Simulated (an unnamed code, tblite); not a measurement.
AlClO: GFN2-xTB, run from Python

These are simulated results from tblite 0.8.0, not measurements. The cell began as a measured structure and was relaxed with r2SCAN+rVV10 in plane waves (unnamed code). All runs are without spin polarisation.

Space group Pmmn (No. 59), orthorhombic; conventional cell a = 3.143 Å, b = 3.611 Å, c = 7.784 Å, 14.72 Å³ an atom. Al has 4 O at 1.86–1.98 Å and 2 Cl at 2.29 Å; Cl has 2 Al at 2.29 Å; O has 4 Al at 1.86–1.98 Å.

tblite solves periodic systems at the zone centre alone, so the script builds a cluster of 3×3×1 conventional cells (54 atoms), which folds in a coarse mesh of k points.

run.py reads:

```python
import json
from ase import Atoms
from ase.build import make_supercell
from ase.units import Bohr, GPa, Hartree
from tblite.interface import Calculator

atoms = Atoms(['Al', 'Al', 'Cl', 'Cl', 'O', 'O'],
              cell=[[3.14256067, 0.0, 0.0], [0.0, 3.61078427, 0.0], [0.0, 0.0, 7.78405554]],
              scaled_positions=[[0.0, 0.5, 0.105605377], [0.5, 0.0, 0.894394623], [0.5, 0.5, 0.320427299], [0.0, 0.0, 0.679572701], [0.5, 0.5, 0.950406195], [0.0, 0.0, 0.049593805]],
              pbc=True)
cluster = make_supercell(atoms, [[3, 0, 0], [0, 3, 0], [0, 0, 1]])
calc = Calculator('GFN2-xTB', cluster.numbers, cluster.positions / Bohr, lattice=cluster.cell[:] / Bohr, periodic=cluster.pbc)
calc.set('temperature', 0.02 / Hartree)
calc.set('max-iter', 150)
res = calc.singlepoint()
levels = res.get('orbital-energies') * Hartree
nv = round(res.get('orbital-occupations').sum() / 2)
cells = len(cluster) // len(atoms)
out = {'energy_per_cell': res.get('energy') * Hartree / cells, 'homo': levels[nv - 1], 'lumo': levels[nv],
       'stress': (-res.get('virial') * Hartree / cluster.get_volume() / GPa).tolist(), 'charges': res.get('charges')[:len(atoms)].tolist(), 'electrons': 2 * nv / cells}
json.dump(out, open('results.json', 'w'))
for key, value in out.items():
    print(key, value)
```

Command: `python run.py`.

What it printed:

```
------------------------------------------------------------
  cycle        total energy    energy error   density error
------------------------------------------------------------
      1     -174.3036341882  -1.7464053E+02   4.7750380E-01
      2     -177.8703381108  -3.5667039E+00   3.4327433E-01
      3     -178.4368318765  -5.6649377E-01   2.4865226E-01
      4     -178.2984643548   1.3836752E-01   2.1012900E-01
      5     -178.4378150302  -1.3935068E-01   4.1729522E-02
      6     -178.4789686123  -4.1153582E-02   5.0427094E-02
      7     -178.4599159165   1.9052696E-02   4.8839590E-02
      8     -178.4826883129  -2.2772396E-02   2.8616837E-02
      9     -178.4906480252  -7.9597123E-03   4.7168687E-03
     10     -178.4907272470  -7.9221856E-05   2.2530220E-03
     11     -178.4907654282  -3.8181214E-05   7.5431852E-04
     12     -178.4907726917  -7.2634984E-06   1.6292000E-04
     13     -178.4907726423   4.9405145E-08   1.3584630E-04
     14     -178.4907727132  -7.0881271E-08   1.0664868E-04
     15     -178.4907728031  -8.9919382E-08   5.2320003E-05
     16     -178.4907728225  -1.9411061E-08   2.8956899E-05
     17     -178.4907728262  -3.6426115E-09   2.1680047E-05
     18     -178.4907728307  -4.5188813E-09   1.9792470E-06
------------------------------------------------------------

energy_per_cell -539.664591253788
homo -14.101582797257523
lumo -10.076326107433013
stress [[-1.6605363269953575, -3.0894131725139795e-06, 8.460166814332277e-06], [-3.0894131725665447e-06, 2.8162633838607407, -1.787841549445331e-05], [8.460166814627892e-06, -1.7878415494381492e-05, -4.387919011952207]]
charges [0.5236334399022473, 0.5236351538257906, -0.17920030576810472, -0.17919573864163973, -0.3444341499339316, -0.3444343157139269]
electrons 32.0
```

The cycle table is in hartree for the whole cluster, and the lines after it are in eV (the energy for one cell). The printed stress is in GPa and positive in compression, and the pressure is its mean diagonal.

GFN2-xTB gives a gap of 4.03 eV. On the same cell, plane-wave PBE (unnamed code, 8×8×4 k points and the special points) gives a gap of 5.86 eV and r2SCAN a gap of 6.70 eV; on shared hosts these took about 8.6 and 22 core-seconds on the 6-atom cell. Semilocal gaps usually lie below measured ones. xTB was fitted to molecules, so gaps, charges and pressures of solids can be far off, and the gap also depends on the size of the cluster.

The same script was run on cells scaled at fixed shape and fractional coordinates:

| volume (Å³/atom) | energy (meV/atom) | pressure (GPa, positive in compression) | gap (eV) |
| --- | --- | --- | --- |
| 12.95 | 69.5 | 15.75 | 5.33 |
| 13.84 | 12.0 | 5.88 | 4.61 |
| 14.72 | 0.0 | -1.08 | 4.03 |
| 15.60 | 19.9 | -5.87 | 3.54 |
| 16.49 | 62.2 | -9.33 | 3.13 |

A Birch-Murnaghan fit puts the minimum at 14.56 Å³/atom, 1.1 % below the given cell, with a bulk modulus of 101 GPa at fixed shape.

xTB was fitted mostly to molecules, and a small cluster samples few k points, so gaps, pressures and kinks along a curve can be far from a solid's.
